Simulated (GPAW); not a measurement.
The system is FeO (Wuestite).

```
CELL_PARAMETERS angstrom
0.00000 2.15540 2.15540
2.15540 0.00000 2.15540
2.15540 2.15540 0.00000
ATOMIC_POSITIONS crystal
Fe 0.00000 0.00000 0.00000
O 0.50000 0.50000 0.50000
```

```yaml
Program: GPAW 26.7.0
Task: relaxation of cell and atoms
Functional: PBEsol
Dispersion: D3(BJ)
Potentials_or_basis: PAW data sets generated in the run's folder for this functional
Cutoff: 800 eV
Basis: pw
k_mesh: 11 × 11 × 11
Occupations: fermi-dirac, width 0.05 eV
Spin: collinear spin, ferromagnetic start
Starting_moments: "[3.0, 0.0] μB"
```

At the start: pressure -9.7 GPa; volume 10.01 Å³/atom.

Problem. How do energy, volume and symmetry change on relaxing?

Solution. Over 4 steps the energy falls by 13.6 meV/atom and the volume is 9.53 Å³/atom (-4.8 %); space group Fm-3m (No. 225, to 0.05 Å); moment 4.00 μB per cell.

Step by step:
```csv
step,energy change (eV),largest force (eV/Å),pressure (GPa),volume (Å³)
1,0.0000,0.0000,-9.74,20.03
2,-0.0129,0.0000,-7.38,19.77
3,-0.0268,0.0000,0.51,19.02
4,-0.0271,0.0000,-0.02,19.06
```

Final structure:
```
CELL_PARAMETERS angstrom
0.00000 2.12024 2.12024
2.12024 0.00000 2.12024
2.12024 2.12024 0.00000
ATOMIC_POSITIONS crystal
Fe 0.00000 0.00000 0.00000
O 0.50000 0.50000 0.50000
```

Caveat: each step starts from the last one's moments, so a moment once lost doesn't come back; the real-space grid changes only in steps as the cell moves; a cell with one magnetic atom can't hold antiferromagnetic order, which such compounds often take; pairwise dispersion overbinds metals, which lowers pressure and volume.

Timing: the PBEsol+D3(BJ) cell relaxation behind this (2 atoms in its input) needed 2 min of wall time on one thread of Arm Neoverse V1. The host was shared with other jobs.
